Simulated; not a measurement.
# Sn: pressure against volume, part 2 of 2

Aim: scale the cell of Sn up and down at fixed shape and fractional positions, and get the equilibrium volume and bulk modulus with LAPW, PAW and all-electron datasets made for the crystal.

DFT r²SCAN; a Materials Project cell. «Crystal datasets» are all-electron PAW datasets made for this crystal. Earlier steps stand in the parts before.

## (8) Volume × 1.02, PAW

File input.yaml:

```yaml
crystal:
  lattice:
    - [-2.9596121516, 2.9596121516, 1.6098937015]
    - [2.9596121516, -2.9596121516, 1.6098937015]
    - [2.9596121516, 2.9596121516, -1.6098937015]
  atoms:
    - { symbol: Sn, position: [0.75, 0.25, 0.5] }
    - { symbol: Sn, position: [0.0, 0.0, 0.0] }
kpoints:
  mp_grid: { grid: [12, 12, 12] }
scf:
  occupations: { method: fermi_dirac, width: 0.05 }
hamiltonian:
  xc: r2scan
  pseudopotentials: { kind: paw }
output:
  forces: true
  stress: true
  eigenvalues: true
  efg: { contact_densities: true }
  write_density: true
  write_potential: true
  elf: true
  volumetric_format: npy
```

Launch:

```bash
$ dft run input.yaml --threads 1 --pin off --max-ram 2048MiB --backend cpu --events-out ev --progress --plain --runs-dir out
```

The program printed, shortened:

```text
Sn: output.efg is read without spin–orbit coupling, which moves field gradients at and beside such atoms by some per cent and up to a factor of two; PAW files take it under magnetization.noncollinear and magnetization.spin_orbit
[...]
Pseudopotentials: kind: paw
Pseudopotential: Sn, paw, valence charge 14, recommended cutoff 500 eV (meta_gga)
Functional definition: r2SCAN
[...]
Crystal: 2 atoms, lattice volume = 56.406 Å³
Basis set: ecut = 500 eV, 1445 PW (Γ), exchange–correlation on 144×144×144 points (64 copies of the dense FFT grid, shifted against one another)
Bands: 18, of which v1, the nominal top of the filled ones, is band 14 counted from 1 (13 counted from 0)
Symmetry: 16 space group operations
Space group: I41/amd (ITA 141), of the structure as read, at distance tolerance 3.8e-5 Å
k-points: 163 of 1728
[...]
  atom   1  Sn     0.00000000     0.00000000     0.00000000
  atom   2  Sn     0.00000000    -0.00000000     0.00000000
[...]
--- Stress (GPa, compression-positive) ---
       -1.204967       0.000000       0.000000
        0.000000      -1.204967       0.000000
       -0.000000      -0.000000      -1.096270
  P = ⅓ Tr σ = -1.1687 GPa (-11.687 kbar)
--- PAW observables at the nuclei: V_zz in 10²¹ V/m², potentials from the cell's mean, atoms counted from 1 ---
  atom   1  Sn V_zz =    +4.016045   η = 0.0000   by run symmetry: allowed
            electrostatic potential = -8174.112245 V   contact ρ = 1235617.942086 e/Å³
  atom   2  Sn V_zz =    +4.016045   η = 0.0000   by run symmetry: allowed
            electrostatic potential = -8174.112245 V   contact ρ = 1235617.942086 e/Å³
--- Band table (eV; the first three rows and the last of 163) ---
  k-point 0: bands = ["-12.2590", "-12.1814", "-12.1357", "-12.1293", "-11.9839", "-11.9839", "-11.9747", "-11.9747", "-11.8894", "-11.7841", "-1.2721", "6.3171", "8.0436", "8.0436", "13.5093", "16.4436", "16.4436", "17.0869"]
[...]
```

It took 32 s on 1 thread, shared host.

In short: pressure -1.17 GPa; no gap; Vzz Sn1 4.02 (η = 0.00) (10²¹ V/m²).

## (9) Volume × 1.04, LAPW

File input.yaml:

```yaml
crystal:
  lattice:
    - [-2.9788309508, 2.9788309508, 1.6203478496]
    - [2.9788309508, -2.9788309508, 1.6203478496]
    - [2.9788309508, 2.9788309508, -1.6203478496]
  atoms:
    - { symbol: Sn, position: [0.75, 0.25, 0.5] }
    - { symbol: Sn, position: [0.0, 0.0, 0.0] }
kpoints:
  mp_grid: { grid: [12, 12, 12] }
scf:
  occupations: { method: fermi_dirac, width: 0.05 }
hamiltonian:
  xc: r2scan
  pseudopotentials: { kind: all_electron, lapw: { basis_error: 0.00025 } }
output:
  forces: true
  stress: true
  eigenvalues: true
```

Launch:

```bash
$ dft run input.yaml --threads 1 --pin off --max-ram 2048MiB --backend cpu --events-out ev --progress --plain --runs-dir out
```

The program printed, shortened:

```text
LAPW: plane waves up to 7.831 Å⁻¹, error target 2.5e-4 eV per atom; small_component_spin mean_spin; Sn in spheres of 1.544 Å, 22 of its electrons in bands, Dirac shells []
[...]
Pseudopotentials: kind: all_electron
Pseudopotential: Sn, LAPW, valence charge 22, Koelling and Harmon's equation, gaussian nucleus
Functional definition: r2SCAN
[...]
Crystal: 2 atoms, lattice volume = 57.512 Å³
Basis set: ecut = 233.6213446350923 eV, 453 PW (Γ), FFT grids on a1+a2, a2, a3, exchange–correlation at level 3
Bands: 27, of which v1, the nominal top of the filled ones, is band 22 counted from 1 (21 counted from 0)
Symmetry: 16 space group operations
Space group: I41/amd (ITA 141), of the structure as read, at distance tolerance 3.9e-5 Å
k-points: 163 of 1728
[...]
SCF iter   1: F=—  HF=-336225.329227 eV  |F-HF|=—  |Δ(HF+E_count)|=         —  Δρ=9.33e-3  dr2=3.65e-2  dr2_τ=8.67e-3  ethr=8.27e-5  ⟨swp⟩=3.0  Hψ=30199  notcnv=0
[...]
the basis was enlarged: its passes take 2.7 MiB over the memory plan, 1 of 1 planned eigensolver slots
[...]
SCF iter   8: F=-336225.403818 eV  HF=-336225.403818 eV  |F-HF|=2.54e-8  |Δ(HF+E_count)|=   1.22e-7  Δρ=7.47e-6  dr2=2.32e-8  dr2_τ=2.25e-10  ethr=1.10e-9  ⟨swp⟩=3.0  Hψ=13709  notcnv=0
[...]
SCF converged after 8 iterations
Free energy (F): -336225.403818 eV
[...]
E sigma→0 (E₀):  -336225.400135 eV
Entropy (-TS):   -0.007366 eV (-3.683 meV/atom)
Fermi energy:    12.602773 eV
[...]
--- Forces (eV/Å), atoms counted from 1 ---
  atom   1  Sn    -0.00000000     0.00000000    -0.00000000
  atom   2  Sn     0.00000000     0.00000000     0.00000000
[...]
--- Stress (GPa, compression-positive) ---
       -2.117111       0.000000       0.000000
        0.000000      -2.117111      -0.000000
        0.000000      -0.000000      -1.918992
  P = ⅓ Tr σ = -2.0511 GPa (-20.511 kbar)
--- Band table (eV; the first three rows and the last of 163) ---
[... band rows left out ...]
[...]
```

Run time: 68 s. Hardware: 1 thread, shared host.

Result: pressure -2.05 GPa; no gap.

## (10) Volume × 1.04, PAW

input.yaml: that of step 9 with these lines changed.

```diff
@@ -14,3 +14,3 @@
   xc: r2scan
-  pseudopotentials: { kind: all_electron, lapw: { basis_error: 0.00025 } }
+  pseudopotentials: { kind: paw }
 output:
@@ -19 +19,2 @@
   eigenvalues: true
+  efg: { contact_densities: true }
```

Launch:

```bash
$ dft run input.yaml --threads 1 --pin off --max-ram 2048MiB --backend cpu --events-out ev --progress --plain --runs-dir out
```

The program printed, shortened:

```text
Sn: output.efg is read without spin–orbit coupling, which moves field gradients at and beside such atoms by some per cent and up to a factor of two; PAW files take it under magnetization.noncollinear and magnetization.spin_orbit
[...]
Pseudopotentials: kind: paw
Pseudopotential: Sn, paw, valence charge 14, recommended cutoff 500 eV (meta_gga)
Functional definition: r2SCAN
[...]
Crystal: 2 atoms, lattice volume = 57.512 Å³
Basis set: ecut = 500 eV, 1461 PW (Γ), exchange–correlation on 144×144×144 points (64 copies of the dense FFT grid, shifted against one another)
Bands: 18, of which v1, the nominal top of the filled ones, is band 14 counted from 1 (13 counted from 0)
Symmetry: 16 space group operations
Space group: I41/amd (ITA 141), of the structure as read, at distance tolerance 3.9e-5 Å
k-points: 163 of 1728
[...]
  atom   1  Sn     0.00000000     0.00000000     0.00000000
  atom   2  Sn    -0.00000000     0.00000000    -0.00000000
[...]
--- Stress (GPa, compression-positive) ---
       -2.131553       0.000000       0.000000
        0.000000      -2.131553      -0.000000
        0.000000      -0.000000      -1.933949
  P = ⅓ Tr σ = -2.0657 GPa (-20.657 kbar)
--- PAW observables at the nuclei: V_zz in 10²¹ V/m², potentials from the cell's mean, atoms counted from 1 ---
  atom   1  Sn V_zz =    +3.961738   η = 0.0000   by run symmetry: allowed
            electrostatic potential = -8173.776899 V   contact ρ = 1235619.482931 e/Å³
  atom   2  Sn V_zz =    +3.961738   η = 0.0000   by run symmetry: allowed
            electrostatic potential = -8173.776899 V   contact ρ = 1235619.482931 e/Å³
--- Band table (eV; the first three rows and the last of 163) ---
  k-point 0: bands = ["-12.5140", "-12.4419", "-12.3965", "-12.3918", "-12.2553", "-12.2553", "-12.2465", "-12.2465", "-12.1653", "-12.0648", "-1.4098", "5.9773", "7.8153", "7.8153", "13.2582", "16.0608", "16.0608", "16.6709"]
[...]
```

Wall time 26 s (1 thread, shared host).

Result: pressure -2.07 GPa; no gap; Vzz Sn1 3.96 (η = 0.00) (10²¹ V/m²).

## (11) Volume × 1.04, crystal datasets

input.yaml: that of step 10 with these lines changed.

```diff
@@ -14,3 +14,3 @@
   xc: r2scan
-  pseudopotentials: { kind: paw }
+  pseudopotentials: { kind: all_electron, datasets: crystal }
 output:
```

Launch:

```bash
$ dft run input.yaml --threads 1 --pin off --max-ram 2048MiB --backend cpu --events-out ev --progress --plain --runs-dir out
```

The program printed, shortened:

```text
[...]
band count auto-derived: 20 (N_el = 28.0; filled up to band 14; 18 by the electrons, moments and atoms)
Sn: output.efg is read without spin–orbit coupling, which moves field gradients at and beside such atoms by some per cent and up to a factor of two; PAW files take it under magnetization.noncollinear and magnetization.spin_orbit
[...]
Pseudopotentials: kind: all_electron
Pseudopotential: Sn, paw, valence charge 14, recommended cutoff 240 eV (normal), Koelling and Harmon's equation, gaussian nucleus
Functional definition: r2SCAN
[...]
Crystal: 2 atoms, lattice volume = 57.512 Å³
Basis set: ecut = 240 eV, 501 PW (Γ), exchange–correlation on 96×96×96 points (27 copies of the dense FFT grid, shifted against one another)
Bands: 20, of which v1, the nominal top of the filled ones, is band 14 counted from 1 (13 counted from 0)
Symmetry: 16 space group operations
[...]
  atom   1  Sn     0.00000000     0.00000000     0.00000000
  atom   2  Sn    -0.00000000     0.00000000    -0.00000000
[...]
--- Stress (GPa, compression-positive) ---
       -2.118399       0.000000       0.000000
        0.000000      -2.118399      -0.000000
        0.000000       0.000000      -1.917958
  P = ⅓ Tr σ = -2.0516 GPa (-20.516 kbar)
--- PAW observables at the nuclei: V_zz in 10²¹ V/m², potentials from the cell's mean, atoms counted from 1 ---
  atom   1  Sn V_zz =    +4.262701   η = 0.0000   by run symmetry: allowed
            electrostatic potential = -8173.679273 V   contact ρ = 1234246.986740 e/Å³
  atom   2  Sn V_zz =    +4.262701   η = 0.0000   by run symmetry: allowed
            electrostatic potential = -8173.679273 V   contact ρ = 1234246.986740 e/Å³
--- Band table (eV; the first three rows and the last of 163) ---
  k-point 0: bands = ["-9.7332", "-9.6588", "-9.6160", "-9.6087", "-9.4729", "-9.4729", "-9.4641", "-9.4641", "-9.3848", "-9.2838", "1.3788", "8.7676", "10.5994", "10.5994", "16.0395", "18.8457", "18.8457", "19.4559"]
[...]
```

Run time: 47 s. Hardware: 1 thread, shared host.

In short: pressure -2.05 GPa; no gap; Vzz Sn1 4.26 (η = 0.00) (10²¹ V/m²).

## (12) Fits

The rows at scale 1 come from earlier runs of the unscaled cell with the same settings.

| method | volume (Å³/atom) | F above the lowest (meV/atom) | pressure (GPa) | Vzz Sn1 (10²¹ V/m²) |
| --- | --- | --- | --- | --- |
| LAPW | 26.544 | 7.0 | 2.27 | – |
| LAPW | 27.097 | 1.4 | 0.99 | – |
| LAPW | 27.650 | 0.0 | -0.14 | – |
| LAPW | 28.203 | 2.3 | -1.15 | – |
| LAPW | 28.756 | 7.8 | -2.05 | – |
| PAW | 26.544 | 6.9 | 2.26 | 4.23 |
| PAW | 27.097 | 1.4 | 0.97 | 4.15 |
| PAW | 27.650 | 0.0 | -0.16 | 4.08 |
| PAW | 28.203 | 2.3 | -1.17 | 4.02 |
| PAW | 28.756 | 7.9 | -2.07 | 3.96 |
| crystal datasets | 26.544 | – | 2.27 | 4.56 |
| crystal datasets | 27.650 | – | -0.15 | 4.39 |
| crystal datasets | 28.756 | – | -2.05 | 4.26 |

## (13) Outcome

The summary covers parts 1 to 2.

| quantity | value |
| --- | --- |
| equilibrium volume (LAPW) | 27.576 Å³/atom |
| bulk modulus (LAPW) | 54 GPa |
| its pressure derivative (LAPW) | 4.9 |
| equilibrium volume (PAW) | 27.568 Å³/atom |
| bulk modulus (PAW) | 54 GPa |
| its pressure derivative (PAW) | 4.9 |

By LAPW, the pressure vanishes at 27.58 Å³/atom (-0.3 % from the starting cell) and the bulk modulus there is 54 GPa (Birch-Murnaghan, third order). Shape and positions are held, so a fully relaxed modulus can be lower. PAW's volume lies -0.03 % and its modulus less than 0.1 % from LAPW's. No thermal or zero-point expansion is included.
